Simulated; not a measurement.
## CdS: do the settings matter for the field gradients?

This input was run with an electronic-structure code:

```yaml
crystal:
  lattice:
    - [4.15, 0.0, 0.0]
    - [-2.075, 3.5940054257, 0.0]
    - [0.0, 0.0, 6.737]
  atoms:
    - { symbol: Cd, position: [0.3333333333, 0.6666666667, -0.0010291485] }
    - { symbol: Cd, position: [0.6666666667, 0.3333333333, 0.4989708515] }
    - { symbol: S, position: [0.3333333333, 0.6666666667, 0.3760291485] }
    - { symbol: S, position: [0.6666666667, 0.3333333333, 0.8760291485] }
kpoints:
  mp_grid: { grid: [5, 5, 3] }
scf:
  occupations: { method: fermi_dirac, width: 0.02 }
  initial_density: { chi_scale: 0.0 }
hamiltonian:
  xc: pbe
  pseudopotentials: { kind: paw, frozen_core: stored }
output:
  forces: true
  stress: true
  populations: true
  efg: { quadrupole_moments_barn: { S: -0.0694 } }
```

```sh
dft run input.yaml --threads 1 --pin off --max-ram 3072MiB --backend cpu --events-out ev --progress --plain --runs-dir out
```

It converged. Of its output the block on the nuclei alone is shown, without the SCF iterations, energies, forces and stress (one atom of each set):

```
--- PAW observables at the nuclei: V_zz in 10²¹ V/m², potentials from the cell's mean, atoms counted from 1 ---
  atom   1  Cd V_zz =    +0.318147   η = 0.0000   by run symmetry: allowed
            electrostatic potential = -7703.996256 V   contact ρ = none
  atom   3  S  V_zz =    +0.002436   η = 0.0000   by run symmetry: allowed   C_q = -0.0041 MHz
            electrostatic potential = -1633.484927 V   contact ρ = none
```

**Question.** Can these gradients be trusted, and how do they compare with a run on standard settings?

**Answer.** Not as converged values. Against the standard input the change is `scf.initial_density.chi_scale`: not typed → 0.0; `kpoints.mp_grid.grid`: [8, 8, 4] → [5, 5, 3]. A site carries the number of its first atom; V_zz in 10²¹ V/m².

| site | atom | V_zz standard | η standard | V_zz here | η here |
| --- | --- | --- | --- | --- | --- |
| Cd | 1 | 0.28 | 0.00 | 0.32 | 0.00 |
| S | 3 | -0.070 | 0.00 | <0.005 | – |

The largest change of V_zz is on S, from -0.070 to <0.005. In the changed run the k-mesh is coarser than the standard one, so its values aren't converged ones.

On the reference run: Without spin–orbit coupling (the program notes it for Cd) the gradients can shift by some per cent, and by up to a factor of two, as the program warns.

Timing: of two timed runs behind this (inputs of 4 atoms), the shorter took 1.1 s of wall time and the longer 4.9 s, on one thread of AMD EPYC 9R45 (Zen 5). The hosts were shared with other jobs. The program was a development build.
